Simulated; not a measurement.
InRh: the effect of functional

InRh:

```xyz
2
Lattice="3.2587 0.0000 0.0000 0.0000 3.2587 0.0000 0.0000 0.0000 3.2587" Properties=species:S:1:pos:R:3 pbc="T T T"
In    1.6293    1.6293    1.6293
Rh    0.0000    0.0000    0.0000
```

The cell isn't the ideal one: volume scaled by 1.06.

Alike in all runs:

```yaml
Program: an electronic-structure code
Task: single point
Potentials_or_basis: built-in PAW
k_mesh: 8 × 8 × 8
Occupations: fermi-dirac, width 0.05 eV
Spin: no spin polarisation
```

```tsv
functional	cutoff	pressure (GPa)
LDA	420 eV (not typed: the program's choice for these potentials)	-13.8
PBEsol	420 eV (not typed: the program's choice for these potentials)	?
r2SCAN	500 eV (not typed: the program's choice for these potentials)	-7.6
```

Task: What does the run with functional PBEsol give?

Result: Pressure -9.6 GPa.

Caveats: the PAW data sets come from PBE, with cores solved anew for the run's functional, which leaves a small shift of forces and pressure.

Runs at the PBE level aren't shown here.

Wall time of the runs with 2 atoms in the input: PBEsol single point, 4.4 s; LDA single point, 4.5 s; r2SCAN single point, 7.6 s. They ran on 2 threads of Intel Xeon at 2.5 GHz (Skylake/Cascade Lake). Each time covers all that its run computed. The hosts were shared, and the program was a development build.
